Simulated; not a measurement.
# WN2 (R-3m) in the unnamed code: convergence with wavefunction cutoff

Aim: find how far wavefunction cutoff must go before the results for WN2 settle, at PBE+U. This setting moves, with any that are tied to it; all else stays.

Everything below comes from runs of the unnamed code. Logs are shortened: lines on timing, memory, paths and dates and some standing lists are left out, and cuts for length are marked.

## 1. The structure

Symmetry: R-3m, No. 166, trigonal system. Conventional cell: a = 2.890 Å, b = 2.890 Å, c = 16.400 Å, α = 90.00°, β = 90.00°, γ = 120.00°. Around W (site symmetry -3m) lie 6 W at 2.89 Å and 8 N at 2.90 to 3.06 Å. N (site symmetry 3m) is surrounded by 3 N at 1.70 Å.

## 2. With wavefunction cutoff 400 eV

Input file input.yaml:

```yaml
crystal:
  lattice:
    - [1.445, 0.834271139, 5.4666666667]
    - [-1.445, 0.834271139, 5.4666666667]
    - [0.0, -1.668542278, 5.4666666667]
  atoms:
    - { symbol: W, position: [0.0, 0.0, 0.0] }
    - { symbol: "N", position: [0.823, 0.823, 0.823] }
    - { symbol: "N", position: [0.177, 0.177, 0.177] }
hamiltonian:
  xc: pbe
  pseudopotentials: { kind: paw, source: jth }
  hubbard: { sites: [{ species: W, l: d, u_eff: 7.0 }] }
kpoints:
  mp_grid: { grid: [9, 9, 9] }
scf:
  occupations: { method: methfessel_paxton, width: 0.05 }
output:
  forces: true
  stress: true
  eigenvalues: true
basis:
  ecutwfc: "400 eV"
```

Potentials or basis: JTH PAW.

Run with:

```bash
> dft run input.yaml --threads 2 --pin off --max-ram 5632MiB --backend cpu --events-out ev --progress --plain --runs-dir out
```

Wall time 11 s (2 threads of Intel Xeon at 2.50GHz (Skylake/Cascade Lake), shared host); peak memory 0.38 GiB.

Results:

- Free energy: -11093.8417 eV
- Pressure: 7.1 GPa
- Largest force: 1.426 eV/Å
- Band gap on the k mesh: none (metal or under the smearing width)

## 3. With wavefunction cutoff 500 eV

input.yaml: that of step 2 with these lines changed.

```diff
@@ -22,2 +22,2 @@
 basis:
-  ecutwfc: "400 eV"
+  ecutwfc: "500 eV"
```

Potentials or basis: JTH PAW.

Run with:

```bash
> dft run input.yaml --threads 2 --pin off --max-ram 5632MiB --backend cpu --events-out ev --progress --plain --runs-dir out
```

Wall time 48 s (2 threads of Intel Xeon at 2.50GHz (Skylake/Cascade Lake), shared host); peak memory 0.51 GiB.

What came out:

* Free energy: -11095.0337 eV
* Pressure: 5.9 GPa
* Largest force: 1.255 eV/Å
* Band gap on the k mesh: none (metal or under the smearing width)

## 4. With wavefunction cutoff 600 eV

input.yaml: that of step 3 with these lines changed.

```diff
@@ -22,2 +22,2 @@
 basis:
-  ecutwfc: "500 eV"
+  ecutwfc: "600 eV"
```

Run with:

```bash
> dft run input.yaml --threads 2 --pin off --max-ram 5632MiB --backend cpu --events-out ev --progress --plain --runs-dir out
```

Run time: 64 s. Hardware: 2 threads of Intel Xeon at 2.50GHz (Skylake/Cascade Lake), shared host; peak memory 0.53 GiB.

What came out:

```yaml
Free_energy: -11095.3112 eV
Pressure: 5.8 GPa
Largest_force: 1.249 eV/Å
Band_gap_on_the_k_mesh: none (metal or under the smearing width)
```

## 5. With wavefunction cutoff 700 eV

input.yaml: that of step 4 with these lines changed.

```diff
@@ -22,2 +22,2 @@
 basis:
-  ecutwfc: "600 eV"
+  ecutwfc: "700 eV"
```

Run with:

```bash
> dft run input.yaml --threads 2 --pin off --max-ram 5632MiB --backend cpu --events-out ev --progress --plain --runs-dir out
```

Wall time 20 s (2 threads of Intel Xeon at 2.50GHz (Skylake/Cascade Lake), shared host); peak memory 0.5 GiB.

What came out:

```
Free energy            : -11095.3688 eV
Pressure               : 5.9 GPa
Largest force          : 1.258 eV/Å
Band gap on the k mesh : none (metal or under the smearing width)
```

## 6. With wavefunction cutoff 850 eV

input.yaml: that of step 5 with these lines changed.

```diff
@@ -22,2 +22,2 @@
 basis:
-  ecutwfc: "700 eV"
+  ecutwfc: "850 eV"
```

Potentials or basis: JTH PAW.

Run with:

```bash
> dft run input.yaml --threads 2 --pin off --max-ram 5632MiB --backend cpu --events-out ev --progress --plain --runs-dir out
```

It took 1.7 min on 2 threads of Intel Xeon at 2.50GHz (Skylake/Cascade Lake), shared host; peak memory 0.67 GiB.

It converged, with:

| Item | Value |
| --- | --- |
| Free energy | -11095.3753 eV |
| Pressure | 5.9 GPa |
| Largest force | 1.257 eV/Å |
| Band gap on the k mesh | none (metal or under the smearing width) |

## 7. With wavefunction cutoff 1000 eV

input.yaml: that of step 6 with these lines changed.

```diff
@@ -22,2 +22,2 @@
 basis:
-  ecutwfc: "850 eV"
+  ecutwfc: "1000 eV"
```

Run with:

```bash
> dft run input.yaml --threads 2 --pin off --max-ram 5632MiB --backend cpu --events-out ev --progress --plain --runs-dir out
```

Run time: 2.2 min. Hardware: 2 threads of Intel Xeon at 2.50GHz (Skylake/Cascade Lake), shared host; peak memory 0.76 GiB.

It converged, with:

| Item | Value |
| --- | --- |
| Free energy | -11095.3880 eV |
| Pressure | 5.8 GPa |
| Largest force | 1.255 eV/Å |
| Band gap on the k mesh | none (metal or under the smearing width) |

## 8. With wavefunction cutoff 1200 eV

input.yaml: that of step 7 with these lines changed.

```diff
@@ -22,2 +22,2 @@
 basis:
-  ecutwfc: "1000 eV"
+  ecutwfc: "1200 eV"
```

Run with:

```bash
> dft run input.yaml --threads 2 --pin off --max-ram 5632MiB --backend cpu --events-out ev --progress --plain --runs-dir out
```

Wall time 2.7 min (2 threads of Intel Xeon at 2.50GHz (Skylake/Cascade Lake), shared host); peak memory 0.92 GiB.

It converged, with:

* Free energy: -11095.4005 eV
* Pressure: 5.8 GPa
* Largest force: 1.256 eV/Å
* Band gap on the k mesh: none (metal or under the smearing width)

## 9. With wavefunction cutoff 1400 eV

input.yaml: that of step 8 with these lines changed.

```diff
@@ -22,2 +22,2 @@
 basis:
-  ecutwfc: "1200 eV"
+  ecutwfc: "1400 eV"
```

Potentials or basis: JTH PAW.

Run with:

```bash
> dft run input.yaml --threads 2 --pin off --max-ram 5632MiB --backend cpu --events-out ev --progress --plain --runs-dir out
```

Wall time 3.7 min (2 threads of Intel Xeon at 2.50GHz (Skylake/Cascade Lake), shared host); peak memory 1 GiB.

The run converged. Its results:

| Item | Value |
| --- | --- |
| Free energy | -11095.4044 eV |
| Pressure | 5.8 GPa |
| Largest force | 1.256 eV/Å |
| Band gap on the k mesh | none (metal or under the smearing width) |

## 10. With wavefunction cutoff 1700 eV

input.yaml: that of step 9 with these lines changed.

```diff
@@ -22,2 +22,2 @@
 basis:
-  ecutwfc: "1400 eV"
+  ecutwfc: "1700 eV"
```

Potentials or basis: JTH PAW.

Run with:

```bash
> dft run input.yaml --threads 2 --pin off --max-ram 5632MiB --backend cpu --events-out ev --progress --plain --runs-dir out
```

The log of the run:

```text
Warning: the checks of this W dataset prove no rule for summing its radial tables, as where they were carried onto another mesh than they were made on, and Gregory's rule is taken, under which a leading mesh point left out moves its sums only by what lay on the interval it spanned. That does not make them correct, and they differ from Quantum ESPRESSO's on this file; a re-export a fraction of a mesh step off can move them. hamiltonian.pseudopotentials.radial_quadrature: simpson_from_first_knot sums it by `pw.x`'s rule; on a PAW file no value gives `pw.x`'s numbers. What more to know: hamiltonian.pseudopotentials.radial_quadrature, in the input reference
Warning: the checks of this N dataset prove no rule for summing its radial tables, as where they were carried onto another mesh than they were made on, and Gregory's rule is taken, under which a leading mesh point left out moves its sums only by what lay on the interval it spanned. That does not make them correct, and they differ from Quantum ESPRESSO's on this file; a re-export a fraction of a mesh step off can move them. hamiltonian.pseudopotentials.radial_quadrature: simpson_from_first_knot sums it by `pw.x`'s rule; on a PAW file no value gives `pw.x`'s numbers. What more to know: hamiltonian.pseudopotentials.radial_quadrature, in the input reference
Warning: RAYON_NUM_THREADS=2 ignored (pool sized by the plan → 2); use --threads N
basis.fft_grid_basis auto: the FFT boxes are laid along the combinations [[1, 0, -1], [0, 1, -1], [0, 0, 1]] of the cell's own vectors, 2.890, 2.890 and 5.716 Å long. The dense box has 40×40×80 points. Along the cell's own vectors, as sized, it would have 80×80×80, 4.00 times as many. Of the 12 symmetry operations that the crystal satisfies within crystal.symmetry.tolerance (time reversal apart; of a slab, those that keep its plane) the dense box along the cell's own vectors carries 12, and the one as laid loses 8 of those. basis.fft_grid_basis: typed keeps the cell's own vectors: state it where this run's energies or levels are differenced outside the engine with another run's, or held beside a run that keeps those vectors.
W: projections on atomic orbitals take those of the free atom [Kr 4d10 4f14] 5s2 5p6 5d4 6s2 6p0, of charge +0.00 (hamiltonian.pseudopotentials.projection_atoms); the dataset's partial waves leave at most 3.7e-6 of an orbital's norm unspanned inside its sphere
N: projections on atomic orbitals take those of the free atom [He] 2s2 2p3, of charge +0.00 (hamiltonian.pseudopotentials.projection_atoms); the dataset's partial waves leave at most 2.7e-11 of an orbital's norm unspanned inside its sphere
Engine: dft, x86_64-unknown-linux-gnu
Pseudopotentials: kind: paw
Pseudopotential: W, paw, valence charge 14, recommended cutoff 1290 eV (normal), W.paw
Pseudopotential: N, paw, valence charge 5, recommended cutoff 1320 eV (normal), N.paw
Functional definition: PBE
  parameter kappa = 0.804
  parameter beta = 0.06672455060314922
  exchange = pbe_x(kappa = kappa, mu = beta*pi^2/3)
  correlation = pbe_c(beta = beta)
Crystal: 3 atoms, lattice volume = 39.541 Å³
Basis set: ecut = 1700 eV, 6325 PW (Γ), FFT grids on a1−a3, a2−a3, a3, exchange–correlation on 80×80×160 points (8 copies of the dense FFT grid, shifted against one another)
Bands: 16, of which v1, the nominal top of the filled ones, is band 12 counted from 1 (11 counted from 0)
Symmetry: 12 space group operations
Space group: R-3m (ITA 166), of the structure as read, at distance tolerance 3.4e-5 Å
k-points: 85 of 729
Non-local potential: W, projectors of the file, l = 0: 2, l = 1: 2, l = 2: 2
Non-local potential: N, projectors of the file, l = 0: 2, l = 1: 2
PAW form: soft (Blöchl's): semilocal exchange-correlation on the pseudo side does not see the compensation charge
PAW one-centre angular grid: W, 590 points (default); XC on 131 of its mesh's 977 points in the sphere
PAW one-centre angular grid: N, 110 points (default); XC on 64 Gauss nodes
Initial density: superposition of atomic densities (chi_scale 0.1, normalization cell, long waves of neutral atoms under a Hubbard term (reshape's long-wave potential 0.20 eV rms, cloud 2.33 Å wide))
Initial wavefunctions: pseudopotential atomic-orbital guess
Functional: x = pbe(κ = 0.804, μ = 0.2195149727645171), c = pbe(β = 0.06672455060314922)
SCF iter   1: F=—  HF=-11097.240688 eV  |F-HF|=—  |Δ(HF+E_count)|=         —  Δρ=1.35e-1  dr2=2.78e1  ethr=3.10e-3  ⟨swp⟩=6.6  Hψ=8360  notcnv=0
preconditioner: auto → none  [metal: Δε(μ)=0.018 eV  Ē_g=7.653 eV  σ=0.050 eV  W_gap=0.29  n_scr=4 (ndim 8)  ℏωp=23.6 eV  f_vac=0.000  D(μ)=1.63/eV (n_scr^D=16)  sad-step TF]
SCF iter   2: F=—  HF=-11095.397725 eV  |F-HF|=—  |Δ(HF+E_count)|=    1.84e0  S|Δr|=    0.00e0  Δρ=7.60e-2  dr2=1.96e0  ethr=3.10e-3  ⟨swp⟩=3.0  Hψ=3205  notcnv=0  defer=13
SCF iter   3: F=—  HF=-11095.012494 eV  |F-HF|=—  |Δ(HF+E_count)|=   3.85e-1  S|Δr|=    0.00e0  Δρ=3.17e-2  dr2=4.80e-1  ethr=3.10e-3  ⟨swp⟩=2.1  Hψ=2918  notcnv=0
SCF iter   4: F=—  HF=-11095.052590 eV  |F-HF|=—  |Δ(HF+E_count)|=   4.01e-2  S|Δr|=    0.00e0  Δρ=1.23e-2  dr2=1.43e-1  ethr=2.00e-3  ⟨swp⟩=2.5  Hψ=2315  notcnv=0
SCF iter   5: F=—  HF=-11095.105521 eV  |F-HF|=—  |Δ(HF+E_count)|=   5.29e-2  S|Δr|=    0.00e0  Δρ=8.60e-3  dr2=5.31e-2  ethr=5.97e-4  ⟨swp⟩=2.2  Hψ=2375  notcnv=0
SCF iter   6: F=—  HF=-11095.145893 eV  |F-HF|=—  |Δ(HF+E_count)|=   4.04e-2  S|Δr|=    0.00e0  Δρ=1.26e-2  dr2=1.43e-1  ethr=2.21e-4  ⟨swp⟩=2.6  Hψ=2381  notcnv=0  recentre
[... 101 lines left out ...]
SCF iter 106: F=—  HF=-11095.406126 eV  |F-HF|=—  |Δ(HF+E_count)|=   2.34e-7  Δρ=6.06e-6  dr2=1.15e-8  ethr=4.17e-10  ⟨swp⟩=3.2  Hψ=5579  notcnv=0
Mixer restart at iter 106: flushing history
iteration 107: the input's own smearing fills from here on; a Gaussian of 0.05 eV has filled iterations ahead of it
SCF iter 107: F=—  HF=-11095.405188 eV  |F-HF|=—  |Δ(HF+E_count)|=         —  Δρ=9.60e-5  dr2=8.37e-6  ethr=4.79e-11  ⟨swp⟩=2.2  Hψ=2008  notcnv=0
SCF iter 108: F=—  HF=-11095.405188 eV  |F-HF|=—  |Δ(HF+E_count)|=   2.36e-7  S|Δr|=    0.00e0  Δρ=8.39e-5  dr2=5.83e-6  ethr=4.79e-11  ⟨swp⟩=2.0  Hψ=2286  notcnv=0
SCF iter 109: F=—  HF=-11095.405187 eV  |F-HF|=—  |Δ(HF+E_count)|=   3.75e-7  S|Δr|=    0.00e0  Δρ=4.34e-5  dr2=6.35e-7  ethr=4.79e-11  ⟨swp⟩=2.9  Hψ=2567  notcnv=0
SCF iter 110: F=—  HF=-11095.405188 eV  |F-HF|=—  |Δ(HF+E_count)|=   3.13e-7  S|Δr|=    0.00e0  Δρ=3.62e-5  dr2=8.39e-7  ethr=4.79e-11  ⟨swp⟩=2.5  Hψ=2505  notcnv=0
SCF iter 111: F=—  HF=-11095.405188 eV  |F-HF|=—  |Δ(HF+E_count)|=   3.06e-7  S|Δr|=    0.00e0  Δρ=1.84e-5  dr2=8.06e-8  ethr=4.79e-11  ⟨swp⟩=3.1  Hψ=5453  notcnv=0
SCF iter 112: F=—  HF=-11095.405189 eV  |F-HF|=—  |Δ(HF+E_count)|=   4.97e-7  S|Δr|=    0.00e0  Δρ=1.39e-5  dr2=1.86e-7  ethr=4.79e-11  ⟨swp⟩=6.0  Hψ=6260  notcnv=0
SCF iter 113: F=-11095.405189 eV  HF=-11095.405189 eV  |F-HF|=4.09e-8  |Δ(HF+E_count)|=   4.89e-8  S|Δr|=    0.00e0  Δρ=6.53e-6  dr2=5.26e-8  ethr=4.79e-11  ⟨swp⟩=2.1  Hψ=4591  notcnv=0
SCF 1 converged in 113 iterations: F = -11095.405189 eV  dr2 = 5.26e-8
SCF converged after 113 iterations
Stability not checked: this state was not tested for a lower state beside it, because cold or Methfessel-Paxton smearing, or corrected tetrahedra, fill the levels in a way that the test cannot read (fill_not_monotonic; see scf.lower_state_search)
Free energy (F): -11095.405189 eV
Harris-Foulkes:  -11095.405189 eV  (|F-HF|=4.09e-8)
Internal energy: -11095.405002 eV  (E = F + TS)
E sigma→0 (E₀):  -11095.405142 eV
Entropy (-TS):   -0.000187 eV (-0.062 meV/atom)
Fermi energy:    12.012770 eV
--- Per-component energies (eV) ---
  E_band       = -204.534532
  E_kinetic    = 487.294744
  E_local      = -1301.568702  (includes V_loc(G=0)·N_el)
  E_nonlocal   = 354.153626
  E_hartree    = 473.509199
  E_xc         = -347.729556
  E_vxc        = -278.203452  (∫ρ·V_xc dr)
  E_hubbard    = 3.549828  (on-site DFT+U / exact-exchange correction)
  E_vhub       = -8.303230  (the Hubbard potential's part of the band-sum identity)
  E_paw        = -8875.129669  (= ΣΔE_a)
  E_vpaw       = -404.922335  (= ΣTr[D̂ρ^β])
  E_aug_tail   = -0.000027  (compensation charges beyond the density's cutoff)
  E_ewald      = -1889.484446
  E_smearing   = -0.000187  (= −TS)
  E_closure    = 0.000000  (closes the sum)
  Σ components = -11095.405189   (vs F -11095.405189, Δ=0.00e0)
--- Forces (eV/Å), atoms counted from 1 ---
  atom   1  W     -0.00000000    -0.00000000     0.00000000
  atom   2  N      0.00000000    -0.00000000    -1.25624449
  atom   3  N      0.00000000     0.00000000     1.25624449
  max |Σ_I F_I| component: 2.22e-16 eV/Å
--- Stress (GPa, compression-positive) ---
       22.616764       0.000000       0.000000
        0.000000      22.616764       0.000000
        0.000000       0.000000     -27.700406
  P = ⅓ Tr σ = 5.8444 GPa (58.444 kbar)
--- Band table (eV; the first three rows and the last of 85) ---
  k-point 0: bands = ["-62.6629", "-27.5575", "-26.1565", "-26.1565", "-8.2352", "3.5597", "5.5377", "6.7023", "6.7023", "7.5039", "9.3420", "9.3420", "12.4599", "13.9166", "14.1887", "14.1887"]
  k-point 1: bands = ["-62.6599", "-27.5455", "-26.2459", "-26.1785", "-8.0326", "3.2090", "5.2630", "6.0194", "6.4257", "8.8365", "9.2023", "9.6281", "12.6182", "13.4128", "14.5041", "14.6683"]
  k-point 2: bands = ["-62.6535", "-27.5153", "-26.4700", "-26.2334", "-7.4316", "1.5459", "4.9877", "5.8305", "6.9423", "8.3324", "10.3597", "10.3619", "12.3505", "13.4663", "13.7172", "15.1344"]
  k-point 84: bands = ["-62.6614", "-27.5460", "-26.2448", "-26.1785", "-8.0416", "2.7163", "4.6784", "6.4309", "7.7146", "8.7568", "9.2633", "9.6247", "11.6545", "14.1381", "14.6643", "14.6957"]
Occupation matrices written to <dir>
```

Run time: 4.3 min. Hardware: 2 threads of Intel Xeon at 2.50GHz (Skylake/Cascade Lake), shared host; peak memory 1.3 GiB.

Results:

```
Free energy            : -11095.4052 eV
Pressure               : 5.8 GPa
Largest force          : 1.256 eV/Å
Band gap on the k mesh : none (metal or under the smearing width)
```

## 11. The series at a glance

| wavefunction cutoff | energy less the tightest run, at zero smearing (meV/atom) | pressure (GPa) | largest force (eV/Å) | SCF cycles | CPU time (s) | peak memory (GiB) |
| --- | --- | --- | --- | --- | --- | --- |
| 400 eV | 521.17 | 7.09 | 1.426 | 40 | 21 | 0.38 |
| 500 eV | 123.84 | 5.88 | 1.255 | 112 | 91 | 0.51 |
| 600 eV | 31.33 | 5.76 | 1.249 | 112 | 120 | 0.53 |
| 700 eV | 12.13 | 5.85 | 1.258 | 29 | 37 | 0.5 |
| 850 eV | 9.98 | 5.85 | 1.257 | 112 | 200 | 0.67 |
| 1000 eV | 5.73 | 5.84 | 1.255 | 112 | 250 | 0.76 |
| 1200 eV | 1.57 | 5.85 | 1.256 | 112 | 300 | 0.92 |
| 1400 eV | 0.27 | 5.84 | 1.256 | 113 | 410 | 1 |
| 1700 eV | 0.00 | 5.84 | 1.256 | 113 | 490 | 1.3 |

Against the tightest run, the energy stays within 1 meV/atom from 1400 eV on; the pressure stays within 0.1 GPa from 500 eV on; the largest force stays within 0.005 eV/Å from 700 eV on. The tightest run that finished is the yardstick and may itself not be fully converged.

Caveats: the magnetic or orbital state may not be the lowest; U without spin polarisation on a metal has little footing; forces of over 1 eV/Å show positions far from the minimum, so gaps and moduli don't describe the material at rest.
